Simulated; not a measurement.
Crystal: BeCo.

```
CELL_PARAMETERS angstrom
2.60600 0.00000 0.00000
0.00000 2.60600 0.00000
0.00000 0.00000 2.60600
ATOMIC_POSITIONS crystal
Co 0.50000 0.50000 0.50000
Be 0.00000 0.00000 0.00000
```

```yaml
Program: an electronic-structure code
Task: single point
Functional: PBEsol
Potentials_or_basis: built-in PAW
Cutoff: "420 eV (not typed: the program's choice for these potentials)"
k_mesh: 10 × 10 × 10
Occupations: fermi-dirac, width 0.05 eV
Spin: collinear spin, ferromagnetic start
Starting_moments: "[2.0, 0.0] μB"
```

On this cell: pressure -8.9 GPa; largest force zero by symmetry; net moment 0.45 μB per cell; site moments Co +0.47; Be -0.02 μB; band gap on the k mesh none (metal or under the smearing width).

The same run follows on a disturbed copy (atoms moved at random, drawn with an rms of 0.05 Å):

```xyz
2
Lattice="2.6060 0.0000 0.0000 0.0000 2.6060 0.0000 0.0000 0.0000 2.6060" Properties=species:S:1:pos:R:3 pbc="T T T"
Co    1.2954    1.3129    1.3238
Be   -0.0253   -0.0010   -0.0291
```

Task: What changes?

Result: The energy (extrapolated to zero smearing) moves by +5.4 meV/atom; pressure -8.6 GPa; largest force 0.399 eV/Å; net moment 0.44 μB per cell; site moments Co +0.46; Be -0.02 μB; band gap on the k mesh none (metal or under the smearing width).

Forces in eV/Å, atoms in the order of the input:
```
Co  -0.131 -0.081 -0.368
Be   0.131  0.081  0.368
```

Stress tensor (GPa, compression positive):
```
-8.59  0.03  0.14
 0.03 -8.57  0.09
 0.14  0.09 -8.78
```

Caveats: the PAW data sets come from PBE, with cores solved anew for the run's functional, which leaves a small shift of forces and pressure.

Cost: of two timed runs behind this (PBEsol single point; inputs of 2 atoms), the shorter needed 1.8 s of wall time and the longer 25 s, on 2 threads of Arm Neoverse V2. Launch command: `dft run input.yaml --threads 2 --pin off --max-ram 5632MiB --backend cpu --events-out ev --progress --plain --runs-dir out`. The hosts were shared with other jobs. The program was a development build.
